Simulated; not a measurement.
Input and command of a calculation (plane waves; scalar-relativistic PAW potentials unless the input names others):

```yaml
crystal:
  lattice:
    - [3.9494960282, 0.0, 0.0]
    - [0.0, 3.9494960282, 0.0]
    - [0.0, 0.0, 8.1906317996]
  atoms:
    - { symbol: Bi, position: [0.0, 0.5, 0.1575439134] }
    - { symbol: Bi, position: [0.5, 0.0, 0.8424560866] }
    - { symbol: Cl, position: [0.0, 0.5, 0.6709279784] }
    - { symbol: Cl, position: [0.5, 0.0, 0.3290720216] }
    - { symbol: O, position: [0.0, 0.0, 0.0] }
    - { symbol: O, position: [0.5, 0.5, 0.0] }
basis:
  ecutwfc: 420
kpoints:
  mp_grid: { grid: [6, 6, 4] }
hamiltonian:
  xc: pbe
scf:
  max_iter: 60
output:
  forces: true
  eigenvalues: true
  stress: true
relax:
  adjacent_minimum: "off"
  f_tol: 0.01
  max_steps: 30
  cell: { stress_tol: 0.1, fix: [volume] }
```

```bash
dft run input.yaml --threads 1 --pin off --max-ram 2560MiB --backend cpu --events-out ev --progress --plain --runs-dir out
```

Task: What is wrong with this input?

Result: The program refuses it, because of no occupation method (scf.occupations: {"method": "gaussian", "width": 0.02} → not typed). With the sound run's settings it is accepted.

Abridged log:
```
Error: YAML parse error: `scf.occupations.method` is required: fixed only where the cell keeps a band gap throughout the run, explicit beside scf.occupations.values (under evaluate: without them), else a smearing such as fermi_dirac (scf.occupations.width is optional; its entry in the input reference gives the default)
```